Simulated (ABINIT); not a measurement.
The system is TiW.

```
W Ti
1.0
     1.59373   -2.25463    0.00000
     1.59373    2.25463    0.00000
     0.00000    0.00000    4.46812
W Ti
1 1
Direct
  0.50000 0.50000 0.50000
  0.00000 0.00000 0.00000
```

The cell comes from a database or a generator and needn't be the stable form of this composition.

```yaml
Program: ABINIT 10.8.3 (patched build)
Task: relaxation of cell and atoms
Functional: LDA
Potentials_or_basis: JTH PAW LDA v2.0
Cutoff: 435 eV
k_mesh: 10 × 10 × 6
Occupations: fermi-dirac, width 0.05 eV
Spin: no spin polarisation
```

At the start: pressure -10.2 GPa; volume 16.06 Å³/atom.

Q: Where does the relaxation end?

A: Over 6 steps the energy falls by 27.6 meV/atom and the volume is 15.24 Å³/atom (-5.1 %); space group Cmmm (No. 65, to 0.05 Å).

The path:
```csv
step,energy change (eV),largest force (eV/Å),pressure (GPa),volume (Å³)
1,0.0000,0.0000,-10.20,32.11
2,-0.0453,0.0000,-4.21,31.12
3,-0.0542,0.0000,0.27,30.46
4,-0.0546,0.0000,0.13,30.47
5,-0.0552,0.0000,0.01,30.48
6,-0.0552,0.0000,0.00,30.48
```

Final structure:
```
W Ti
1.0
     1.56288   -2.23740    0.00000
     1.56288    2.23740    0.00000
     0.00000    0.00000    4.35762
W Ti
1 1
Direct
  0.50000 0.50000 0.50000
  0.00000 0.00000 0.00000
```

Cost: the LDA cell relaxation behind this (2 atoms in its input) needed 5.2 min (wall time) on one thread of Arm Neoverse V1. Launch command: `abinit run.abi > log 2>&1`. The host was shared with other jobs.
